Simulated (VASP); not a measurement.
Runs of VASP 6.6.1 on NiO2. It takes space group C2/m (No. 12, monoclinic). Conventional cell: a = 4.874 Å, b = 2.813 Å, c = 4.772 Å, α = 90.00°, β = 109.62°, γ = 90.00°. Ni (site symmetry 2/m) is surrounded by 6 O at 1.88 Å. Around O (site symmetry m) lie 3 Ni at 1.88 Å. 

```csv
task,cell,k mesh,cutoff (eV),smearing,gap on the mesh (eV),pressure (GPa),largest force (eV/Å)
single point,"C2/m, 10.27 Å³/atom",8 × 8 × 4,520,gaussian 0.1 eV,0.92,0.7,0.05
single point,"C2/m, 9.65 Å³/atom",12 × 12 × 6,520,gaussian 0.02 eV,(b),(a),0.08
single point,"C2/m, 10.24 Å³/atom",12 × 12 × 6,520,gaussian 0.02 eV,0.92,0.7,0.07
relaxation of cell and atoms,relaxed,12 × 12 × 6,600,gaussian 0.02 eV,0.89,0.0,-
```

Alike in all rows: level PBE+D3(BJ); potentials or basis VASP PAW PBE potentials, release 64 (Ni, O); no spin polarisation.

Estimate the missing entries.

(a) 3.7; (b) 0.85.

A k mesh can miss the band edges.

Wall times with 3 atoms in the input: PBE+D3(BJ) single point (3 runs), 16 to 65 s each; PBE+D3(BJ) cell relaxation, 15 min. They ran on one MPI rank of Intel Xeon 6975P-C (Granite Rapids). This isn't a like-for-like benchmark. The hosts were shared with other jobs, which can slow a run.
